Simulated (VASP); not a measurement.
# MoSe2 (P6_3/mmc) in VASP: a series of runs, part 2 of 2

VASP 6.6.1. Earlier steps stand in the parts before.

### Step 4. Relaxation of cell and atoms, revPBE+D3(BJ)

Input file INCAR:

```
SYSTEM = MoSe2
  PREC = Accurate
  ENCUT = 600
  EDIFF = 1E-6
  ISMEAR = -1
  SIGMA = 0.05
  LREAL = .False.
  LASPH = .True.
  NELM = 60
  ALGO = Normal
  ISIF = 3
  LWAVE = .False.
  LCHARG = .False.
  GGA = RE
  IVDW = 12
  IBRION = 2
  NSW = 60
  EDIFFG = -0.005
```

Input file KPOINTS:

```
regular mesh
0
Gamma
  9 9 2
  0 0 0
```

Input file POSCAR:

```
MoSe2
1.0
    3.2880000000      0.0000000000      0.0000000000
   -1.6440000000      2.8474915276      0.0000000000
    0.0000000000      0.0000000000     12.9000000000
Mo Se
2 4
Direct
    0.6666666667      0.3333333333      0.7500000000
    0.3333333333      0.6666666667      0.2500000000
    0.6666666667      0.3333333333      0.3750000000
    0.3333333333      0.6666666667      0.8750000000
    0.6666666667      0.3333333333      0.1250000000
    0.3333333333      0.6666666667      0.6250000000
```

Potentials or basis: VASP PAW PBE potentials, release 64 (Mo_sv, Se).

Started as:

```bash
$ cat potpaw_PBE.64/Mo_sv/POTCAR potpaw_PBE.64/Se/POTCAR > POTCAR
$ mpirun -np 1 vasp_std > vasp.out
```

OUTCAR:

```text
SYSTEM = MoSe2
   PREC = Accurate
   ENCUT = 600
   EDIFF = 1E-6
   ISMEAR = -1
   LREAL = .False.
   LASPH = .True.
   NELM = 60
   ISIF = 3
   GGA = RE
   IVDW = 12
   IBRION = 2
   NSW = 60
   EDIFFG = -0.005
 IVDW          = 12

 ion  position               nearest neighbor table
   1  0.667  0.333  0.750-   4 2.49   6 2.49   4 2.49   6 2.49   4 2.49   6 2.49
   2  0.333  0.667  0.250-   3 2.49   5 2.49   3 2.49   5 2.49   3 2.49   5 2.49
   3  0.667  0.333  0.375-   2 2.49   2 2.49   2 2.49
   4  0.333  0.667  0.875-   1 2.49   1 2.49   1 2.49
   5  0.667  0.333  0.125-   2 2.49   2 2.49   2 2.49
   6  0.333  0.667  0.625-   1 2.49   1 2.49   1 2.49

  LATTYP: Found a hexagonal cell.
 ALAT       =     3.2880000000
 C/A-ratio  =     3.9233576642

  Lattice vectors:

 A1 = (   3.2880000000,   0.0000000000,   0.0000000000)
 A2 = (  -1.6440000000,   2.8474915276,   0.0000000000)
 A3 = (   0.0000000000,   0.0000000000,  12.9000000000)

Analysis of symmetry for initial positions (statically):
=====================================================================
 Subroutine PRICEL returns:
 Original cell was already a primitive cell.

 Routine SETGRP: Setting up the symmetry group for a
 hexagonal supercell.

 Subroutine GETGRP returns: Found 24 space group operations
 (whereof 12 operations were pure point group operations)
 out of a pool of 24 trial point group operations.

The static configuration has the point symmetry D_3d.
[... 167 lines left out ...]
  ext. energy  EPLUGINS =         0.00000000
  ---------------------------------------------------
  free energy    TOTEN  =       -37.45462189 eV

  energy without entropy =      -37.45461622  energy(sigma->0) =      -37.45461906

------------------------ aborting loop because EDIFF is reached ----------------------------------------

 Edisp (eV)   -5.42064

 E8    (eV) :    -3.7802
[... 117 lines left out ...]
  FREE ENERGIE OF THE ION-ELECTRON SYSTEM (eV)
  ---------------------------------------------------
  free  energy   TOTEN  =       -42.9711100427 eV

  energy  without entropy=      -42.9711079167  energy(sigma->0) =      -42.97110898

[... ionic steps 4 to 16 ...]

--------------------------------------- Ionic step       17  -------------------------------------------

 number of electron      51.9999999 magnetization

------------------------ aborting loop because EDIFF is reached ----------------------------------------
[... 83 lines left out ...]
--------------------------------------- Ionic step       19  -------------------------------------------

 number of electron      51.9999999 magnetization

 Free energy of the ion-electron system (eV)
  ---------------------------------------------------
  ext. energy  EPLUGINS =         0.00000000
  ---------------------------------------------------
  free energy    TOTEN  =       -37.33399636 eV

  energy without entropy =      -37.33396580  energy(sigma->0) =      -37.33398108

 E-fermi :   7.6544     XC(G=0): -11.0086

 val. band max:        7.3548392342   @ k =   0.0000   0.0000   0.0000
 cond. band min:       8.0830419387   @ k =   0.2222   0.1111   0.0000
 fundamental gap:      0.7282027045
 Fermi energy:         7.6543841673

 k-point     1 :       0.0000    0.0000    0.0000
  band No.  band energies     occupation
      1     -53.9104      2.00000
      2     -53.9104      2.00000
      3     -28.0954      2.00000
      4     -28.0953      2.00000
      5     -27.8773      2.00000
      6     -27.8773      2.00000
[... 842 lines left out ...]
  FREE ENERGIE OF THE ION-ELECTRON SYSTEM (eV)
  ---------------------------------------------------
  free  energy   TOTEN  =       -43.0971293844 eV

  energy  without entropy=      -43.0970988301  energy(sigma->0) =      -43.09711411

 reached required accuracy - stopping structural energy minimisation
```

It took 12 min on 1 thread of AMD EPYC 9R45 (Zen 5), shared host; peak memory 0.32 GiB.

Results:

- Free energy: -43.0971 eV
- Relaxed volume: 18.96 Å³/atom
- Relaxed cell: a = 3.254 Å, b = 3.254 Å, c = 12.409 Å, α = 90.00°, β = 90.00°, γ = 120.00°
- Space group after relaxing (to 0.05 Å): P6_3/mmc (No. 194)
- Energy gained by relaxing: 37.0 meV/atom
- Ionic steps: 19
- Pressure after relaxing: 0.0 GPa
- Band gap on the k mesh: 0.73 eV, indirect (least direct gap 1.50 eV)
- Dispersion energy per atom: -0.961 eV

Step by step:
| step | energy change (eV) | largest force (eV/Å) | pressure (GPa) | volume (Å³) |
| --- | --- | --- | --- | --- |
| 1 | 0.0000 | 1.1984 | 2.76 | 120.78 |
| 2 | 0.0957 | 0.9154 | -8.04 | 126.89 |
| 3 | -0.0958 | 0.2362 | -2.19 | 123.24 |
| 4 | -0.1394 | 0.1801 | -0.64 | 119.94 |
| 5 | -0.1421 | 0.1642 | -0.13 | 118.94 |
| 6 | -0.1676 | 0.2345 | 0.38 | 117.59 |
| 7 | -0.2007 | 0.4309 | 2.24 | 113.68 |
| 8 | -0.2100 | 0.3292 | 1.66 | 113.65 |
| 9 | -0.2196 | 0.0296 | 0.00 | 113.57 |
| 10 | -0.2199 | 0.0747 | 0.25 | 113.58 |
| 11 | -0.2207 | 0.0593 | 0.17 | 113.66 |
| 12 | -0.2218 | 0.0108 | -0.06 | 113.91 |
| 13 | -0.2218 | 0.0075 | -0.08 | 113.93 |
| 14 | -0.2218 | 0.0099 | -0.04 | 113.88 |
| 15 | -0.2218 | 0.0141 | 0.03 | 113.81 |
| 16 | -0.2218 | 0.0081 | 0.01 | 113.81 |
| 17 | -0.2218 | 0.0028 | -0.01 | 113.80 |
| 18 | -0.2219 | 0.0025 | -0.01 | 113.79 |
| 19 | -0.2219 | 0.0006 | -0.01 | 113.77 |

Final structure:
```yaml
crystal:
  lattice:
    - [3.25365, 0.00000, 0.00000]
    - [-1.62683, 2.81775, 0.00000]
    - [0.00000, 0.00000, 12.40916]
  atoms:
    - { symbol: Mo, position: [0.66667, 0.33333, 0.75000] }
    - { symbol: Mo, position: [0.33333, 0.66667, 0.25000] }
    - { symbol: Se, position: [0.66667, 0.33333, 0.38537] }
    - { symbol: Se, position: [0.33333, 0.66667, 0.88537] }
    - { symbol: Se, position: [0.66667, 0.33333, 0.11463] }
    - { symbol: Se, position: [0.33333, 0.66667, 0.61463] }
```

Caveat: the PAW data sets were made with another functional, which shifts forces and pressure a little; an odd mesh through Γ misses points on the zone boundary, where band edges often lie.

### Step 5. Relaxation of cell and atoms, revPBE+D4

Input file INCAR:

```
SYSTEM = MoSe2
  PREC = Accurate
  ENCUT = 600
  EDIFF = 1E-7
  ISMEAR = -1
  SIGMA = 0.05
  LREAL = .FALSE.
  LASPH = .TRUE.
  NELM = 60
  ALGO = Fast
  ISIF = 3
  LWAVE = .FALSE.
  LCHARG = .FALSE.
  GGA = RE
  IVDW = 13
  IBRION = 2
  NSW = 40
  EDIFFG = -0.02
```

Input file KPOINTS:

```
Automatic mesh
0
G
  9 9 2
  0 0 0
```

POSCAR is that of step 4.

Started as:

```bash
$ cat potpaw_PBE.64/Mo_sv/POTCAR potpaw_PBE.64/Se/POTCAR > POTCAR
$ mpirun -np 1 vasp_std > vasp.out
```

Wall time 16 min (1 thread of AMD EPYC 9R45 (Zen 5), shared host); peak memory 0.32 GiB.

It converged, with:

| Item | Value |
| --- | --- |
| Free energy | -42.5131 eV |
| Relaxed volume | 19.38 Å³/atom |
| Relaxed cell | a = 3.270 Å, b = 3.270 Å, c = 12.560 Å, α = 90.00°, β = 90.00°, γ = 120.00° |
| Space group after relaxing (to 0.05 Å) | P6_3/mmc (No. 194) |
| Energy gained by relaxing | 29.9 meV/atom |
| Ionic steps | 16 |
| Pressure after relaxing | 0.0 GPa |
| Largest force after relaxing | 0.009 eV/Å |
| Band gap on the k mesh | 0.80 eV, indirect (least direct gap 1.47 eV) |
| Dispersion energy per atom | -0.844 eV |

Forces in eV/Å, atoms in the order of the input:
```
Mo   0.000  0.000  0.000
Mo   0.000  0.000  0.000
Se   0.000  0.000  0.009
Se   0.000  0.000  0.009
Se   0.000  0.000 -0.009
Se   0.000  0.000 -0.009
```

Stress tensor (GPa, compression positive):
```
-0.08  0.00  0.00
 0.00 -0.08  0.00
 0.00  0.00  0.07
```

Step by step:
```
step  energy change (eV)  largest force (eV/Å)  pressure (GPa)  volume (Å³)
   1              0.0000                1.1836            3.78       120.78
   2              0.1095                1.0883           -6.83       129.22
   3             -0.0996                0.0851           -2.27       124.26
   4             -0.1024                0.2244           -1.51       123.77
   5             -0.1287                0.1581           -0.47       121.47
   6             -0.1307                0.1391           -0.13       120.78
   7             -0.1429                0.1633            0.08       119.95
   8             -0.1675                0.2343            0.86       117.46
   9             -0.1316                0.3412            3.18       112.44
  10             -0.1687                0.2985            1.42       116.40
  11             -0.1737                0.2199            0.98       116.39
  12             -0.1772                0.1402            0.53       116.39
  13             -0.1789                0.0171           -0.33       116.37
  14             -0.1791                0.0326           -0.06       116.38
  15             -0.1793                0.0264           -0.05       116.36
  16             -0.1797                0.0089           -0.03       116.29
```

Final structure:
```
Mo Se
1.0
     3.26981    0.00000    0.00000
    -1.63490    2.83174    0.00000
     0.00000    0.00000   12.55983
Mo Se
2 4
Direct
  0.66667 0.33333 0.75000
  0.33333 0.66667 0.25000
  0.66667 0.33333 0.38351
  0.33333 0.66667 0.88351
  0.66667 0.33333 0.11649
  0.33333 0.66667 0.61649
```

Levels at points of the mesh, in eV from the valence-band top:
```tsv
k point	band 23	band 24	band 25	band 26	band 27	band 28	band 29	band 30
(0.00, 0.00, 0.00)	-1.51	-1.26	-0.59	0.00	2.42	2.42	2.53	2.53
(0.00, 0.00, 0.50)	-1.54	-1.54	-0.15	-0.15	2.44	2.44	2.44	2.44
```

Caveat: the PAW data sets were made with another functional, which shifts forces and pressure a little; an odd mesh through Γ misses points on the zone boundary, where band edges often lie.

### Step 6. Single point, PBE

Input file INCAR:

```
SYSTEM = MoSe2
ALGO = Normal
EDIFF = 1E-6
ENCUT = 520
GGA = PE
ISIF = 2
ISMEAR = 0
LASPH = .True.
LCHARG = .False.
LREAL = .False.
LWAVE = .False.
NBANDS = 35
NELM = 60
PREC = Accurate
SIGMA = 0.012
```

Input file KPOINTS:

```
k-points
0
Gamma
  9 9 2
  0 0 0
```

POSCAR is that of step 5.

Potentials or basis: VASP PAW PBE potentials, release 64 (Mo_sv, Se).

Started as:

```bash
$ cat potpaw_PBE.64/Mo_sv/POTCAR potpaw_PBE.64/Se/POTCAR > POTCAR
$ mpirun -np 1 vasp_std > vasp.out
```

It took 39 s on 1 thread of Intel Xeon 6975P-C (Granite Rapids), shared host; peak memory 0.26 GiB.

Results (log left out):

```yaml
Free_energy: -39.7222 eV
Pressure: 8.3 GPa
Largest_force: 1.145 eV/Å
Band_gap_on_the_k_mesh: 0.88 eV, indirect (least direct gap 1.38 eV)
```

Forces in eV/Å, atoms in the order of the input:
```
Mo   0.000  0.000  0.000
Mo   0.000  0.000  0.000
Se   0.000  0.000  1.145
Se   0.000  0.000  1.145
Se   0.000  0.000 -1.145
Se   0.000  0.000 -1.145
```

Stress tensor (GPa, compression positive):
```
 6.49  0.00  0.00
 0.00  6.49  0.00
 0.00  0.00 12.01
```

Levels at points of the mesh, in eV from the valence-band top:
```csv
k point,band 23,band 24,band 25,band 26,band 27,band 28,band 29,band 30
"(0.00, 0.00, 0.00)",-1.84,-1.09,-0.88,0.00,2.41,2.41,2.46,2.46
"(0.00, 0.00, 0.50)",-1.86,-1.86,-0.20,-0.20,2.42,2.42,2.42,2.42
```

Caveat: an odd mesh through Γ misses points on the zone boundary, where band edges often lie; the cell's inner coordinates are idealised or old, which leaves forces on the atoms; this functional lacks dispersion, which binds the layers, so the pressure and a relaxed spacing across them are unreliable. Expect the measured gap to be larger: semilocal functionals such as PBE lack the derivative discontinuity.

### Step 7. Summary

```csv
task,level,cell,cutoff (eV),smearing,gap on the mesh (eV),pressure (GPa),relaxed volume (Å³/atom),largest force (eV/Å)
relaxation of cell and atoms,RPBE+D4,relaxed,600,fermi-dirac 0.05 eV,0.79,0.0,19.22,-
relaxation of cell and atoms,revPBE+D3,relaxed,600,fermi-dirac 0.05 eV,0.98,0.0,20.52,-
relaxation of cell and atoms,revPBE+D3(BJ),relaxed,600,fermi-dirac 0.05 eV,0.73,0.0,18.96,-
relaxation of cell and atoms,revPBE+D4,relaxed,600,fermi-dirac 0.05 eV,0.80,0.0,19.38,0.01
single point,PBE,as given,520,gaussian 0.012 eV,0.88,8.3,-,1.15
```

Alike in all rows: potentials or basis VASP PAW PBE potentials, release 64 (Mo_sv, Se); no spin polarisation; k mesh 9 × 9 × 2.

Caveats: an odd mesh through Γ misses points on the zone boundary, where band edges often lie; the PAW data sets were made with another functional, which shifts forces and pressure a little (some runs); the cell's inner coordinates are idealised or old, which leaves forces on the atoms (some runs); this functional lacks dispersion, which binds the layers, so the pressure and a relaxed spacing across them are unreliable (some runs).

Total energies depend on the potentials used, so only differences within one code and one set of settings carry meaning.
